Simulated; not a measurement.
The system is CoGe.

```xyz
8
Lattice="6.2585 -1.8990 0.0000 6.2585 1.8990 0.0000 -1.0425 0.0000 4.7267" Properties=species:S:1:pos:R:3 pbc="T T T"
Ge    5.4431    0.0000    4.2767
Ge    9.0470    0.0000    1.0491
Ge    1.4634    0.0000    3.1080
Ge   11.6683    0.0000    1.4317
Co    1.4099    0.0000    0.6114
Co    4.0125    0.0000    2.4587
Co    4.1504    0.0000    0.1485
Co    9.2278    0.0000    3.4592
```

The cell comes from a database or a generator and needn't be the stable form of this composition.

* Program: an electronic-structure code
* Task: single point
* Functional: PBE
* Potentials or basis: built-in PAW
* Cutoff: 420 eV (not typed: the program's choice for these potentials)
* k mesh: 7 × 7 × 6
* Occupations: fermi-dirac, width 0.05 eV
* Spin: collinear spin, ferromagnetic start
* Starting moments: [0.0, 0.0, 0.0, 0.0, 2.0, 2.0, 2.0, 2.0] μB

On this cell: pressure 0.0 GPa; largest force 0.174 eV/Å; net moment 1.15 μB per cell; site moments Ge -0.00, -0.01, -0.02; Co -0.13, +0.32, +0.33, +0.76 μB; band gap on the k mesh none (metal or under the smearing width).

The same run follows on a disturbed copy (atoms moved at random, drawn with an rms of 0.05 Å):

```
Ge Co
1.0
     6.25852   -1.89902    0.00000
     6.25852    1.89902    0.00000
    -1.04246    0.00000    4.72670
Ge Co
4 4
Direct
  0.50686 0.51313 0.90364
  0.74438 0.73916 0.22851
  0.16667 0.18384 0.66693
  0.95131 0.96054 0.29611
  0.12165 0.11665 0.12559
  0.37078 0.35481 0.51649
  0.33712 0.33637 0.03162
  0.79883 0.80242 0.72665
```

Problem. What changes?

Solution. The energy (extrapolated to zero smearing) moves by +6.0 meV/atom; pressure 0.7 GPa; largest force 0.464 eV/Å; net moment 1.08 μB per cell; site moments Ge -0.00, -0.01, -0.02; Co -0.11, +0.31, +0.29, +0.71 μB; band gap on the k mesh none (metal or under the smearing width).

Forces on the atoms (eV/Å):
```
Ge  -0.010 -0.063 -0.114
Ge  -0.164  0.012 -0.380
Ge  -0.253 -0.138 -0.315
Ge   0.026 -0.085  0.199
Co   0.439  0.068  0.136
Co   0.269  0.297  0.012
Co  -0.250  0.069  0.182
Co  -0.058 -0.161  0.280
```

Stress tensor (GPa, compression positive):
```
 0.81  0.44 -0.09
 0.44  0.39 -0.04
-0.09 -0.04  1.04
```

Caveats: the starting moments weren't kept.

Run times: of two timed runs behind this (PBE single point; inputs of 8 atoms), the shorter took 45 s of wall time and the longer 89 s, on 4 threads of Intel Xeon 6975P-C (Granite Rapids). Launch command: `dft run input.yaml --threads 4 --pin off --max-ram 10240MiB --backend cpu --events-out ev --progress --plain --runs-dir out`. The hosts were shared with other jobs. The program was a development build.
